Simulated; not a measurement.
Input of a run:

input.yaml

```yaml
crystal:
  lattice:
    - [-1.9157, 1.9157, 6.72005]
    - [1.9157, -1.9157, 6.72005]
    - [1.9157, 1.9157, -6.72005]
  atoms:
    - { symbol: Tl, position: [0.0, 0.0, 0.0] }
    - { symbol: Se, position: [0.6463, 0.6463, 0.0] }
    - { symbol: Se, position: [0.3537, 0.3537, 0.0] }
    - { symbol: Co, position: [0.25, 0.75, 0.5], spin: 3.5 }
    - { symbol: Co, position: [0.75, 0.25, 0.5], spin: 3.5 }
hamiltonian:
  xc: pbe
  pseudopotentials: { kind: paw }
magnetization:
  spin_polarized: true
kpoints:
  mp_grid: { grid: [10, 10, 10] }
scf:
  occupations: { method: fermi_dirac, width: 0.05 }
output:
  forces: true
  stress: true
  eigenvalues: true
```

Potentials or basis: built-in PAW.

The run is started by

```bash
$ dft run input.yaml --threads 2 --pin off --max-ram 5120MiB --backend cpu --events-out ev --progress --plain --runs-dir out
```

What does it give for the absolute moment?

2.03 μB per cell.

Predict the net moment.

1.94 μB per cell.

Forces in eV/Å, atoms in the order of the input:
```
Tl   0.000  0.000  0.000
Se   0.000  0.000  0.734
Se   0.000  0.000 -0.734
Co   0.000  0.000  0.000
Co   0.000  0.000  0.000
```

Spin-orbit coupling is left out, which matters for the levels of Tl.

The PBE single point behind this (5 atoms in its input) took 44 s of wall time on 2 threads of Arm Neoverse V2, with a peak memory of 0.91 GiB. The host was shared with other jobs. The program was a development build.
